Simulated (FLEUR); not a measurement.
Here is a FLEUR MaX-R8.1 (later development tree) calculation.

File inp.xml:

```xml
<?xml version="1.0" encoding="UTF-8" standalone="no"?>
<fleurInput fleurInputVersion="0.39">
   <comment>
      AlAs                                                                                                
   </comment>
   <calculationSetup>
      <cutoffs Kmax="4.23" Gmax="13.1" GmaxXC="13.1" numbands="0"/>
      <scfLoop itmax="60" minDistance="0.00001" maxIterBroyd="15" imix="Anderson" alpha="0.05" precondParam="0.0" spinf="2.0" sdNocoIR="T"/>
      <coreElectrons ctail="T" frcor="F" kcrel="0" coretail_lmax="0"/>
      <xcFunctional name="wign" relativisticCorrections="F"/>
      <magnetism jspins="1"/>
      <soc l_soc="F" theta="0.0" phi="0.0" spav="F"/>
      <expertModes spex="0" secvar="F"/>
      <geometryOptimization l_f="F" forcealpha="1.0" forcemix="BFGS" epsdisp="0.00001" epsforce="0.00001"/>
      <ldaU l_linMix="F" mixParam="0.05" spinf="1.0"/>
   </calculationSetup>
   <cell>
      <bzIntegration valenceElectrons="32.0" mode="hist" fermiSmearingEnergy="0.00183747">
         <kPointListSelection listName="default-1"/>
         <!-- k-points included here -->
         <xi:include xmlns:xi="http://www.w3.org/2001/XInclude" href="kpts.xml"> </xi:include>
      </bzIntegration>
      <!-- symmetry operations included here -->
      <xi:include xmlns:xi="http://www.w3.org/2001/XInclude" href="sym.xml"> </xi:include>
      <bulkLattice scale="1.0">
         <bravaisMatrix>
            <row-1>    0.0000000000000000     5.3486808230678395     5.3486808230678395</row-1>
            <row-2>    5.3486808230678395     0.0000000000000000     5.3486808230678395</row-2>
            <row-3>    5.3486808230678395     5.3486808230678395     0.0000000000000000</row-3>
         </bravaisMatrix>
      </bulkLattice>
   </cell>
   <atomSpecies>
      <species name="Arsenic (As)" element="As" atomicNumber="33">
         <mtSphere radius="2.22" gridPoints="735" logIncrement="0.017"/>
         <atomicCutoffs lmax="9" lnonsphr="7"/>
         <electronConfig flipSpins="F">
            <coreConfig>(1s1/2) (2s1/2) (2p1/2) (2p3/2) (3s1/2)</coreConfig>
            <valenceConfig>(3p1/2) (3p3/2) (4s1/2) (3d3/2) (3d5/2) (4p1/2) (4p3/2)</valenceConfig>
            <stateOccupation state="(4p1/2)" spinUp="0.500000" spinDown="0.500000"/>
            <stateOccupation state="(4p3/2)" spinUp="1.000000" spinDown="1.000000"/>
         </electronConfig>
         <energyParameters s="4" p="4" d="3" f="4"/>
         <lo type="SCLO" l="1" n="3" eDeriv="0"/>
         <lo type="SCLO" l="1" n="3" eDeriv="1"/>
         <lo type="HELO" l="2" n="4" eDeriv="0"/>
         <lo type="HELO" l="2" n="4" eDeriv="1"/>
         <lo type="SCLO" l="0" n="4" eDeriv="2"/>
         <lo type="SCLO" l="3" n="4" eDeriv="2"/>
      </species>
      <species name="Aluminum (Al)" element="Al" atomicNumber="13">
         <mtSphere radius="1.96" gridPoints="649" logIncrement="0.017"/>
         <atomicCutoffs lmax="8" lnonsphr="6"/>
         <electronConfig flipSpins="F">
            <coreConfig>(1s1/2)</coreConfig>
            <valenceConfig>(2s1/2) (2p1/2) (2p3/2) (3s1/2) (3p1/2) (3p3/2)</valenceConfig>
            <stateOccupation state="(3p1/2)" spinUp="0.166667" spinDown="0.166667"/>
            <stateOccupation state="(3p3/2)" spinUp="0.333333" spinDown="0.333333"/>
         </electronConfig>
         <energyParameters s="3" p="3" d="3" f="4"/>
         <lo type="SCLO" l="0" n="2" eDeriv="0"/>
         <lo type="SCLO" l="1" n="2" eDeriv="0"/>
         <lo type="SCLO" l="2" n="3" eDeriv="2"/>
         <lo type="SCLO" l="3" n="4" eDeriv="2"/>
      </species>
   </atomSpecies>
   <atomGroups>
      <atomGroup species="Arsenic (As)">
         <relPos label="                   1">-.2527090000 -.2481780000 -.2623440000</relPos>
         <force calculate="T" relaxXYZ="TTT"/>
      </atomGroup>
      <atomGroup species="Aluminum (Al)">
         <relPos label="                   2">-.0028870000 -.0117860000 .0060310000</relPos>
         <force calculate="T" relaxXYZ="TTT"/>
      </atomGroup>
   </atomGroups>
   <output dos="F" band="F" slice="F">
      <checks vchk="F" cdinf="F"/>
      <bandDOS minEnergy="-.5*Htr" maxEnergy="0.5*Htr" sigma="0.015" storeEVData="T"/>
      <vacuumDOS vacdos="F" integ="F" star="F" nstars="0" locx1="0.0" locy1="0.0" locx2="0.0" locy2="0.0" nstm="0" tworkf="0.0"/>
      <unfoldingBand unfoldBand="F" supercellX="1" supercellY="1" supercellZ="1"/>
      <plotting iplot="0" polar="F">
         <plot TwoD="T" vec1="  1.0  0.0  0.0" vec2="  0.0  1.0  0.0" vec3="  0.0  0.0  1.0" zero="  0.0  0.0  0.0" file="plot"/>
      </plotting>
      <chargeDensitySlicing numkpt="0" minEigenval="0.0" maxEigenval="0.0" nnne="0" pallst="F"/>
      <specialOutput eonly="F"/>
      <moessbauerParams electricFieldGradient="T" isomerShift="T" coreHyperfine="T" valenceHyperfine="T"/>
      <magneticCircularDichroism mcd="F" energyLo="-10.0" energyUp="0.0"/>
   </output>
  <!-- We include the file relax.xml here to enable relaxations (see documentation) -->
  <xi:include xmlns:xi="http://www.w3.org/2001/XInclude" href="relax.xml"> <xi:fallback/> </xi:include>
</fleurInput>
```

The input crystal.txt:

```
AlAs
&input cartesian=F /
0.0000000000  2.8304000000  2.8304000000
2.8304000000  0.0000000000  2.8304000000
2.8304000000  2.8304000000  0.0000000000
1.8897261246
1.0 1.0 1.0

2
33 0.7472910000  0.7518220000  0.7376560000
13 -0.0028870000  -0.0117860000  0.0060310000

&kpt div1=5 div2=5 div3=5 gamma=T /
```

Potentials or basis: all-electron, FLAPW.

The run is started by

```console
$ inpgen -f crystal.txt -profile fastHighL
$ # inp.xml edited to the form shown
$ fleur_MPI
```

(1) What does it give for the band gap on the k mesh?

## Answers

(1) 1.29 eV, indirect (least direct gap 1.67 eV).

Caveat: an odd mesh through Γ misses points on the zone boundary, where band edges often lie.

Run time: the Wigner single point behind this (2 atoms in its input) took 2.3 min of wall time on one thread of Arm Neoverse V1. The command was `inpgen -f crystal.txt -profile fastHighL; fleur_MPI`. The host was shared with other jobs.
